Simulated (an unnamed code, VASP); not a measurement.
# MgB2H8: VASP beside the unnamed code

POSCAR

```
MgB2H8
1.0
    5.6491090000      0.0000000000      0.0000000000
    0.0000000000      5.6491090000      0.0000000000
    0.0000000000      0.0000000000      6.0408180000
Mg B H
2 4 16
Direct
    0.5000000000      0.5000000000      0.4997020000
    0.0000000000      0.0000000000      0.9997020000
    0.2394010000      0.7605990000      0.7440970000
    0.7605990000      0.2394010000      0.7440970000
    0.7394010000      0.7394010000      0.2440970000
    0.2605990000      0.2605990000      0.2440970000
    0.0402590000      0.6995990000      0.8030060000
    0.9597410000      0.3004010000      0.8030060000
    0.5402590000      0.8004010000      0.3030060000
    0.4597410000      0.1995990000      0.3030060000
    0.3004010000      0.9597410000      0.8030060000
    0.6995990000      0.0402590000      0.8030060000
    0.8004010000      0.5402590000      0.3030060000
    0.1995990000      0.4597410000      0.3030060000
    0.3796360000      0.6203640000      0.8234500000
    0.6203640000      0.3796360000      0.8234500000
    0.8796360000      0.8796360000      0.3234500000
    0.1203640000      0.1203640000      0.3234500000
    0.2334890000      0.7665110000      0.5438910000
    0.7665110000      0.2334890000      0.5438910000
    0.7334890000      0.7334890000      0.0438910000
    0.2665110000      0.2665110000      0.0438910000
```

The input INCAR.step1:

```
ALGO = Normal
EDIFF = 1E-4
ENCUT = 520
GGA = PE
ISMEAR = -1
LASPH = True
LCHARG = False
LREAL = Auto
LWAVE = True
NBANDS = 33
NELM = 100
PREC = Accurate
SIGMA = 0.02
```

Contents of INCAR.step2:

```
ALGO = Normal
EDIFF = 1E-8
ENCUT = 520
ISIF = 2
ISMEAR = -1
ISTART = 1
LASPH = True
LCHARG = False
LEFG = True
LMIXTAU = True
LREAL = Auto
LWAVE = False
METAGGA = R2SCAN
NBANDS = 33
NELM = 100
PREC = Accurate
SIGMA = 0.02
```

The input KPOINTS:

```
k-points
0
Gamma
  5 5 5
```

Input for the unnamed code:

```yaml
crystal:
  lattice:
    - [5.649109, 0.0, 0.0]
    - [0.0, 5.649109, 0.0]
    - [0.0, 0.0, 6.040818]
  atoms:
    - { symbol: Mg, position: [0.5, 0.5, 0.499702] }
    - { symbol: Mg, position: [0.0, 0.0, 0.999702] }
    - { symbol: B, position: [0.239401, 0.760599, 0.744097] }
    - { symbol: B, position: [0.760599, 0.239401, 0.744097] }
    - { symbol: B, position: [0.739401, 0.739401, 0.244097] }
    - { symbol: B, position: [0.260599, 0.260599, 0.244097] }
    - { symbol: H, position: [0.040259, 0.699599, 0.803006] }
    - { symbol: H, position: [0.959741, 0.300401, 0.803006] }
    - { symbol: H, position: [0.540259, 0.800401, 0.303006] }
    - { symbol: H, position: [0.459741, 0.199599, 0.303006] }
    - { symbol: H, position: [0.300401, 0.959741, 0.803006] }
    - { symbol: H, position: [0.699599, 0.040259, 0.803006] }
    - { symbol: H, position: [0.800401, 0.540259, 0.303006] }
    - { symbol: H, position: [0.199599, 0.459741, 0.303006] }
    - { symbol: H, position: [0.379636, 0.620364, 0.82345] }
    - { symbol: H, position: [0.620364, 0.379636, 0.82345] }
    - { symbol: H, position: [0.879636, 0.879636, 0.32345] }
    - { symbol: H, position: [0.120364, 0.120364, 0.32345] }
    - { symbol: H, position: [0.233489, 0.766511, 0.543891] }
    - { symbol: H, position: [0.766511, 0.233489, 0.543891] }
    - { symbol: H, position: [0.733489, 0.733489, 0.043891] }
    - { symbol: H, position: [0.266511, 0.266511, 0.043891] }
kpoints:
  mp_grid: { grid: [5, 5, 5] }
scf:
  occupations: { method: fermi_dirac, width: 0.02 }
hamiltonian:
  xc: r2scan
  pseudopotentials: { kind: paw }
output:
  forces: true
  stress: true
  populations: true
  efg:
    quadrupole_moments_barn: { Mg: 0.1994, B: 0.04059, H: 0.00285783 }
    contact_densities: true
  write_density: true
  write_potential: true
  elf: true
  volumetric_format: npy
```

Alike in both runs: task electric field gradients; functional r2SCAN; k mesh 5 × 5 × 5; occupations fermi-dirac, width 0.02 eV; no spin polarisation.

```csv
,VASP,unnamed code
version,VASP 6.6.1,unnamed code
potentials or method,"VASP PAW PBE potentials, release 64 (Mg, B, H)","plane-wave PAW, scalar-relativistic"
plane-wave cutoff (eV),520,500
valence electrons in the cell,32,48
```

VASP gave:

```
gap on the k mesh at the Fermi level (eV)                      : 6.03
pressure (GPa)                                                 : -1.6
largest component of the traceless stress (GPa)                : 0.55
rms of the force components (eV/Å)                             : 0.093
Vzz of the field gradient on the site that differs most (V/Å²) : -3.8
```

Task: Estimate the unnamed code's values.

Result: gap on the k mesh at the Fermi level (eV): 6.04; pressure (GPa): -1.4; largest component of the traceless stress (GPa): 0.54; rms of the force components (eV/Å): 0.098; Vzz of the field gradient on the site that differs most (V/Å²): 3.6.

Atom by atom the forces differ by 0.013 eV/Å (rms over components). The two sets of potentials don't hold the same shells in valence.

Caveats: the PAW data sets were made with another functional, which shifts forces and pressure a little (VASP); an odd mesh through Γ misses points on the zone boundary, where band edges often lie. r2SCAN opens gaps a little over a GGA but as a rule still falls short of measured ones.

Cost of the runs:

- unnamed code: 43 s of wall time on 1 thread of an Arm Neoverse V2, started by `dft run input.yaml --threads 1 --pin off --max-ram 2560MiB --backend cpu --events-out ev --progress --plain --runs-dir out`.

Each run was timed once on a host shared with other jobs, which can slow it. A run may also have computed things that aren't shown. The unnamed code was a development build. These times show the scale of the cost.
